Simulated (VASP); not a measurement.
## TiTe: relaxation of cell and atoms with PBE

TiTe:

```
Ti Te
1.0
     3.84200    0.00000    0.00000
    -1.92100    3.32727    0.00000
     0.00000    0.00000    6.40300
Ti Te
2 2
Direct
  0.00000 0.00000 0.00000
  0.00000 0.00000 0.50000
  0.33333 0.66667 0.25000
  0.66667 0.33333 0.75000
```

```
Program                : VASP 6.6.1
Task                   : relaxation of cell and atoms
Functional             : PBE
Potentials or basis    : VASP PAW PBE potentials, release 64 (Ti_sv, Te)
Cutoff                 : 600 eV
k mesh                 : 6 × 6 × 4
Occupations            : gaussian, width 0.1 eV
Spin                   : no spin polarisation
Dipole correction      : no
Further INCAR settings : ALGO = Fast; EDIFF = 1e-06; IBRION = 2; EDIFFG = -0.04; NSW = 60; ISIF = 3
```

The relaxed volume is 21.39 Å³/atom and the relaxed cell is a = 3.689 Å, b = 3.689 Å, c = 7.260 Å, α = 90.00°, β = 90.00°, γ = 120.00°. The space group after relaxing (to 0.05 Å) is P6_3/mmc (No. 194) and the energy gained by relaxing is 85.3 meV/atom. The ionic steps are 10, the pressure after relaxing is -0.1 GPa and the band gap on the k mesh is none (metal or under the smearing width).

Stress tensor (GPa, compression positive):
```
-0.14  0.00  0.00
 0.00 -0.14  0.00
 0.00  0.00  0.01
```

Step by step:
```
step  energy change (eV)  largest force (eV/Å)  pressure (GPa)  volume (Å³)
   1              0.0000                0.0000            7.90        81.85
   2             -0.0905                0.0000           -4.80        94.36
   3             -0.1778                0.0000           -0.55        88.78
   4             -0.2147                0.0000           -0.57        88.47
   5             -0.2936                0.0000           -0.75        87.64
   6             -0.3245                0.0000           -0.64        85.49
   7             -0.3381                0.0000           -0.81        86.52
   8             -0.3391                0.0000           -0.79        86.37
   9             -0.3325                0.0000            1.72        83.91
  10             -0.3411                0.0000           -0.09        85.56
```

Final structure:
```
CELL_PARAMETERS angstrom
3.68898 0.00000 0.00000
-1.84449 3.19475 0.00000
0.00000 0.00000 7.26015
ATOMIC_POSITIONS crystal
Ti 0.00000 0.00000 0.00000
Ti 0.00000 0.00000 0.50000
Te 0.33333 0.66667 0.25000
Te 0.66667 0.33333 0.75000
```

Levels at points of the mesh, in eV from the Fermi level:
| k point | band 16 | band 17 | band 18 | band 19 | band 20 | band 21 |
| --- | --- | --- | --- | --- | --- | --- |
| (0.00, 0.00, 0.00) | -0.14 | -0.14 | -0.03 | -0.03 | -0.01 | -0.01 |
| (0.50, 0.00, 0.00) | -2.05 | -1.49 | -0.73 | 0.44 | 1.19 | 1.31 |
| (0.00, 0.00, 0.50) | -1.86 | 0.10 | 0.10 | 0.26 | 0.26 | 0.26 |
| (0.50, 0.00, 0.50) | -2.70 | -0.99 | -0.99 | 1.24 | 1.24 | 1.34 |

It took 35 min on 1 thread of AMD EPYC 7R13 Processor (Zen 3), with other jobs on the host, peak memory 0.23 GiB.

Spin-orbit coupling is left out, which matters for the levels of Te. PBE usually gives volumes a little too large and moduli too small.
